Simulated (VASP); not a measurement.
# Te, band structure: which settings are enough?

Te, P3_121 (no. 152), 3 atoms in the cell. TB-mBJ; PAW potentials Te (PBE set). VASP 6.6.1.

Wanted: band energies at the path's corners within 0.02 eV; gap on the path within 0.01 eV.

Route: KPOINTS_OPT.

Band energies at the path's corners: the two highest filled and two next bands alone, counted from the valence top.

POSCAR:
```
Te
1.0
    4.4540000000      0.0000000000      0.0000000000
   -2.2270000000      3.8572771485      0.0000000000
    0.0000000000      0.0000000000      5.9240000000
Te
3
Direct
    0.7310000000      0.7310000000      0.0000000000
    0.0000000000      0.2690000000      0.6666666667
    0.2690000000      0.0000000000      0.3333333333
```

The series start from Plane-wave cutoff (eV): 200; k-point mesh: 5 × 5 × 3; k points a path segment: 12; Bands in all (NBANDS): 22; Aspherical gradient terms in the spheres (LASPH): yes; Electronic threshold (eV): 1e-6. Each series keeps the choices made before it, and each single choice may use up half of a tolerance. Times cover all steps of a run.

## Plane-wave cutoff (eV)

| Plane-wave cutoff (eV) | Band energies at the path's corners, largest deviation (eV) | Gap on the path (eV) | Time (s) |
|---|---|---|---|
| 140 | 0.006 | 0.382 | 22 |
| 180 | 0.003 | 0.377 | 29 |
| 200 | 0.001 | 0.375 | 31 |
| 230 | 0.001 | 0.376 | 33 |
| 280 | 0.001 | 0.376 | 48 |
| 350 | 0.000 | 0.376 | 96 |
| 500 (reference) | 0.000 | 0.376 | 146 |

Chosen: 180, the loosest value from which every tighter one stays within half of the tolerance.

## k-point mesh

| k-point mesh | Band energies at the path's corners, largest deviation (eV) | Gap on the path (eV) |
|---|---|---|
| 2 × 2 × 2 | 0.056 | 0.431 |
| 3 × 3 × 2 | 0.019 | 0.388 |
| 4 × 4 × 3 | 0.003 | 0.378 |
| 5 × 5 × 3 | 0.001 | 0.377 |
| 6 × 6 × 4 | 0.001 | 0.377 |
| 7 × 7 × 5 | 0.000 | 0.376 |
| 9 × 9 × 6 (reference) | 0.000 | 0.376 |

Chosen: 4 × 4 × 3.

## k points a path segment

| k points a path segment | Band energies at the path's corners, largest deviation (eV) | Gap on the path (eV) |
|---|---|---|
| 5 | 0.019 | 0.394 |
| 8 | 0.002 | 0.376 |
| 12 | 0.003 | 0.378 |
| 20 | 0.001 | 0.373 |
| 32 (reference) | 0.000 | 0.375 |

Chosen: 8.

## Bands in all (NBANDS)

| Bands in all (NBANDS) | Band energies at the path's corners, largest deviation (eV) | Gap on the path (eV) |
|---|---|---|
| 11 | 0.012 | 0.376 |
| 12 | 0.000 | 0.376 |
| 13 | 0.000 | 0.376 |
| 15 | 0.000 | 0.376 |
| 22 | 0.000 | 0.376 |
| 32 (reference) | 0.000 | 0.376 |

Chosen: 12.

## Aspherical gradient terms in the spheres (LASPH)

| Aspherical gradient terms in the spheres (LASPH) | Band energies at the path's corners, largest deviation (eV) | Gap on the path (eV) | Time (s) |
|---|---|---|---|
| yes | 0.000 | 0.376 | 35 |
| no | 0.097 | 0.458 | 14 |

Chosen: yes; no other choice that stays within half of the tolerance saves 30 % of the time.

## Electronic threshold (eV)

| Electronic threshold (eV) | Band energies at the path's corners, largest deviation (eV) | Gap on the path (eV) | Time (s) |
|---|---|---|---|
| 0.001 | 0.022 | 0.369 | 16 |
| 0.0001 | 0.000 | 0.376 | 30 |
| 1e-5 | 0.000 | 0.376 | 29 |
| 1e-6 | 0.000 | 0.376 | 35 |
| 1e-7 (reference) | 0.000 | 0.376 | 41 |

Chosen: 0.0001.

## All choices together

| Input | Band energies at the path's corners, largest deviation (eV) | Gap on the path (eV) | Time (s) |
|---|---|---|---|
| the program's defaults (naive) | 0.106 | 0.462 | 6.6 |
| chosen settings | 0.006 | 0.376 | 30 |
| reference settings throughout | 0.000 | 0.372 | 492 |

The tolerance is met.

The naive input against the chosen one: 12 points a path segment instead of 8; ISMEAR left to the program instead of 0; SIGMA left to the program instead of 0.03; PREC left to the program instead of Accurate; LASPH left to the program instead of yes; LREAL left to the program instead of no; ALGO left to the program instead of Normal; EDIFF left to the program instead of 0.0001; NELM left to the program instead of 120.

## The input

INCAR.step1:
```
  ISMEAR = 0
  SIGMA = 0.03
  LWAVE = T
  LCHARG = F
  NBANDS = 12
  PREC = Accurate
  LASPH = T
  LREAL = F
  ALGO = Normal
  EDIFF = 1E-4
  NELM = 120
  GGA_COMPAT = F
  ENCUT = 180
  EFERMI = MIDGAP
  GGA = PE
```

INCAR.step2, as INCAR.step1 but for:
```
- LWAVE = T
- GGA = PE
+ METAGGA = MBJ
+ LWAVE = F
+ LMIXTAU = T
+ ISTART = 1
```

KPOINTS:
```
Automatic mesh
0
Gamma
  4 4 3
  0 0 0
```

KPOINTS_OPT:
```
path GMKGALHA,LM,KH
8
line-mode
reciprocal
 0.0000000000  0.0000000000  0.0000000000  G
 0.5000000000  0.0000000000  0.0000000000  M

 0.5000000000  0.0000000000  0.0000000000  M
 0.3333333333  0.3333333333  0.0000000000  K

 0.3333333333  0.3333333333  0.0000000000  K
 0.0000000000  0.0000000000  0.0000000000  G

 0.0000000000  0.0000000000  0.0000000000  G
 0.0000000000  0.0000000000  0.5000000000  A

 0.0000000000  0.0000000000  0.5000000000  A
 0.5000000000  0.0000000000  0.5000000000  L

 0.5000000000  0.0000000000  0.5000000000  L
 0.3333333333  0.3333333333  0.5000000000  H

 0.3333333333  0.3333333333  0.5000000000  H
 0.0000000000  0.0000000000  0.5000000000  A

 0.5000000000  0.0000000000  0.5000000000  L
 0.5000000000  0.0000000000  0.0000000000  M

 0.3333333333  0.3333333333  0.0000000000  K
 0.3333333333  0.3333333333  0.5000000000  H
```

Commands (each step's output is kept before the next begins):
```
cat potpaw_PBE.64/Te/POTCAR > POTCAR
cp INCAR.step1 INCAR
mpirun -np 1 vasp_std > vasp.out
cp INCAR.step2 INCAR
mpirun -np 1 vasp_std > vasp.out
```

Limits: Spin-orbit coupling is off, though it shifts bands of the heavy elements by a tenth of an eV to more than one; 8 points a segment give these numbers, but are too few to draw the bands.

The chosen input took VASP 6.6.1 30 s on 1 core (Intel Xeon 6975P-C (Granite Rapids)), a shared host.

## An input that fails: tetrahedra on too few k points

VASP's message: IBZKPT: tetrahedron method fails for NKPT<4. NKPT = 1.

k mesh: 5 × 5 × 3 becomes 1 × 1 × 1.

Changes against the starting input:
```
- ISMEAR = 0
- NELM = 120
+ ISMEAR = -5
+ NELM = 60
```
